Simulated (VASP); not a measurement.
ScAg: single point with PBEsol

ScAg:

```
CELL_PARAMETERS angstrom
3.24140 0.00000 0.00000
0.00000 3.24140 0.00000
0.00000 0.00000 3.24140
ATOMIC_POSITIONS crystal
Sc 0.50000 0.50000 0.50000
Ag 0.00000 0.00000 0.00000
```

The cell isn't the ideal one: strain -0.050 along x and y, -0.050 along z, atoms carried along.

```
Program                : VASP 6.6.1
Task                   : single point
Functional             : PBEsol
Potentials or basis    : VASP PAW PBE potentials, release 64 (Sc_sv, Ag)
Cutoff                 : 520 eV
k mesh                 : 14 × 14 × 14
Occupations            : gaussian, width 0.15 eV
Spin                   : no spin polarisation
Dipole correction      : no
Further INCAR settings : ALGO = Fast; EDIFF = 1e-07; NBANDS = 18
```

The pressure is 15.6 GPa and the band gap on the k mesh is none (metal or under the smearing width).

Levels at points of the mesh, in eV from the Fermi level:
| k point | band 8 | band 9 | band 10 | band 11 | band 12 | band 13 | band 14 | band 15 |
| --- | --- | --- | --- | --- | --- | --- | --- | --- |
| (0.00, 0.00, 0.00) | -5.20 | -5.20 | -5.20 | 0.61 | 0.61 | 3.22 | 3.22 | 3.22 |
| (0.50, 0.00, 0.00) | -5.45 | -5.03 | -3.61 | -2.46 | -0.13 | 1.19 | 1.19 | 2.86 |
| (0.50, 0.50, 0.00) | -5.76 | -4.51 | -1.94 | 0.04 | 0.04 | 1.09 | 2.79 | 2.79 |
| (0.50, 0.50, 0.50) | -4.48 | -4.48 | -1.64 | -1.64 | -1.64 | 3.84 | 3.84 | 4.46 |

Wall time 37 s on 1 thread of Intel(R) Xeon(R) Platinum 8488C (Sapphire Rapids) (shared host), peak memory 0.19 GiB.

Caveat: so large a pressure means that the cell lies far from this level's equilibrium, or that cutoff or potentials fall short; the potentials were made for another functional, which shifts forces and pressure.
